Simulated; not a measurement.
# Telling polymorphs of Zr7N4O8 apart by ¹⁴N

All values are calculated (DFT, PBE, plane waves and PAW, scalar-relativistic, 420 eV cutoff), not measured. Q(¹⁴N) = 20.44 mb, I = 1. The cells come from the Materials Project (computed, not necessarily observed phases), with the atoms as given. Calculated pressures reach 4 GPa in size and forces 0.2 eV/Å in them. Spin–orbit coupling is left out.

Q: Rank the structures by their largest ¹⁴N |C_Q|, smallest first.
A. P-1, 19 atoms in the cell run; N sites: (1) 4 Zr at 2.12–2.26 Å. (2) 4 Zr at 2.08–2.31 Å.
B. P1, 19 atoms in the cell run; N sites: (1) 4 Zr at 2.10–2.28 Å. (2) 4 Zr at 2.10–2.34 Å. (3) 4 Zr at 2.12–2.38 Å. (4) 4 Zr at 2.13–2.38 Å.

A: A (0.588 MHz), B (0.901 MHz).

Of two timed runs behind this (inputs of 19 atoms), the shorter took 97 s of wall time and the longer 1.7 min, on one thread of Arm Neoverse V1 or Intel Xeon Platinum 8375C (Ice Lake). The hosts were shared, and the program was a development build.
